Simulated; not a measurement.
Single sheet of ZrS2:

```yaml
crystal:
  lattice:
    - [3.64816, 0.00000, 0.00000]
    - [-1.82408, 3.15940, 0.00000]
    - [0.00000, 0.00000, 31.84282]
  periodic: [true, true, false]
  atoms:
    - { symbol: S, position: [0.66667, 0.33333, 0.45419] }
    - { symbol: Zr, position: [0.00000, 0.00000, 0.50000] }
    - { symbol: S, position: [0.33333, 0.66667, 0.54581] }
```

Theory: DFT PBE+D3(BJ), scalar-relativistic, plane waves, PAW. Settings: cutoff 420 eV, Γ-centred mesh 12×12×1 on the computed 6-atom cell, Gaussian smearing of 0.02 eV; no spin polarisation. The sheet is isolated along c (Coulomb cut-off).

Two copies are stacked at this cell; shifts count in fractions of a and b, turns are about the origin, and heights relax. Binding counts from two free sheets, negative where bound; one atom of each layer keeps its place in the plane.

Problem. What binding, spacing and gap does each stacking have?

Solution.
| stacking | binding (meV/Å²) | centre to centre (Å) | between outer atoms (Å) | gap (mesh and path) |
| --- | --- | --- | --- | --- |
| Upper layer shifted by (0, 0) | -24.1 | 5.74 | 2.83 | 1.04 eV |
| Upper layer shifted by (0.333, 0.667) | -21.3 | 5.89 | 2.98 | 0.94 eV |
| Upper layer shifted by (0.667, 0.333) | -16.7 | 6.27 | 3.36 | 1.01 eV |
| Upper layer shifted by (0.5, 0) | -18.8 | 6.08 | 3.17 | 0.97 eV |
| Upper layer turned by 180 degrees and shifted by (0, 0) | -16.8 | 6.27 | 3.36 | 0.97 eV |
| Upper layer turned by 180 degrees and shifted by (0.333, 0.667) | -22.6 | 5.82 | 2.91 | 1.05 eV |
| Upper layer turned by 180 degrees and shifted by (0.667, 0.333) | -22.6 | 5.82 | 2.91 | 1.05 eV |
| Upper layer turned by 180 degrees and shifted by (0.5, 0) | -21.4 | 5.90 | 2.99 | 1.01 eV |

Wall times, where recorded: PBE+D3(BJ) cell relaxation (2 runs, 3 atoms), 31 to 40 s each on one thread; PBE+D3(BJ) relaxation (8 runs, 6 atoms), 52 s to 3 min each on 2 threads. They ran on Arm Neoverse V2 or Intel Xeon Platinum 8259CL (Skylake/Cascade Lake). Launch command of the longest: `dft run input.yaml --threads 2 --pin off --max-ram 5120MiB --backend cpu --events-out ev --progress --plain --runs-dir out`. The times give a sense of scale, and aren't a controlled comparison. The hosts were shared, so the times are rough. The program was a development build.
